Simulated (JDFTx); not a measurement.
## TaSe2 under changes of volume

One of the cells (23.469 Å³/atom); the others are scaled copies at fixed shape and fractional positions:

```
Ta Se
1.0
     3.50985    0.00000    0.00000
    -1.75492    3.03962    0.00000
     0.00000    0.00000    6.59960
Ta Se
1 2
Direct
  0.00000 0.00000 0.00000
  0.33333 0.66667 0.24661
  0.66667 0.33333 0.75339
```

The cell is a database's computed one.

- Program: JDFTx 1.7.0 (patched build)
- Functional: PBEsol
- Potentials or basis: PseudoDojo-SR-PBEsol-0.4.1-standard with smoothed tails
- Cutoff: 1170 eV
- Density cutoff: 9361 eV
- k mesh: 9 × 9 × 4
- Occupations: fermi-dirac, width 0.05 eV
- Spin: no spin polarisation

```csv
volume (Å³/atom),energy over the lowest point (meV/atom),pressure (GPa),largest force (eV/Å)
22.061,?,?,?
22.531,1.74,1.8,0.648
23.000,0.00,-0.5,0.325
23.469,4.55,-2.5,0.026
23.939,14.77,-4.4,0.251
24.408,30.08,-6.0,0.508
24.878,49.96,-7.5,0.743
```

Problem. What does the run at 22.061 Å³/atom give?

Solution. Energy over the lowest point 10.47 meV/atom; pressure 4.3 GPa; largest force 0.996 eV/Å.

Worked out: A Birch-Murnaghan fit of order 3 (a polynomial in V^(-2/3)) to the other rows has its minimum at 22.89 Å³/atom with B0 = V·E''(V) = 108 GPa and B' = 4.3 at fixed shape and positions, which overstates the stiffness. It gives 10.53 meV/atom at 22.061 Å³/atom, against the run's 10.47, and -dE/dV = 4.3 GPa, against 4.3.

Energies are extrapolated to zero smearing.

Caveats: this functional lacks dispersion, which binds the layers, so the pressure and a relaxed spacing across them are unreliable.

Cost: 7 timed runs behind this (PBEsol equation of state; inputs of 3 atoms) needed 7 to 7.4 min of wall time each (median 7.2 min), on one thread of Arm Neoverse V2. Launch command: `jdftx -c 1 -i TaSe2.in -o TaSe2.out`. The hosts were shared with other jobs, which can slow a run.
